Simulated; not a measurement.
Runs of the program on Ni. It takes space group Fm-3m (No. 225, cubic). Conventional cell: a = 3.475 Å, b = 3.475 Å, c = 3.475 Å, α = 90.00°, β = 90.00°, γ = 90.00°. Around Ni (site symmetry m-3m) lie 12 Ni at 2.46 Å.

| task | level | cell | cutoff (eV) | smearing | pressure (GPa) | moment (μB) | relaxed volume (Å³/atom) |
| --- | --- | --- | --- | --- | --- | --- | --- |
| band structure | revPBE | as given | 320 | fermi-dirac 0.05 eV | 12.3 | 0.63 | - |
| relaxation of cell and atoms | PBE+D4 | relaxed | - | fermi-dirac 0.05 eV | 0.0 | 0.63 | 10.56 |
| band structure | r2SCAN | as given | 320 | fermi-dirac 0.05 eV | 0.2 | 0.71 | - |
| relaxation of cell and atoms | revPBE+D3(BJ) | relaxed | - | fermi-dirac 0.05 eV | 0.0 | 0.63 | (b) |
| single point | PBE | as given | 320 | gaussian 0.02 eV | (a) | 0.64 | - |

Alike in all rows: potentials or basis all-electron LAPW, scalar-relativistic; spin collinear, ferromagnetic start; k mesh 13 × 13 × 13; basis error allowed 0.001 eV/atom.

Q: Fill in the values left out.

A: (a) 8.0; (b) 10.38.

Wall time of the runs: PBE single point, 8.8 s; revPBE band structure, 10 s; PBE+D4 cell relaxation, 24 s; r2SCAN band structure, 25 s; revPBE+D3(BJ) cell relaxation, 26 s. They ran on 2 threads of Arm Neoverse V1. This isn't a like-for-like benchmark. The hosts were shared, so the times are rough. The program was a development build.
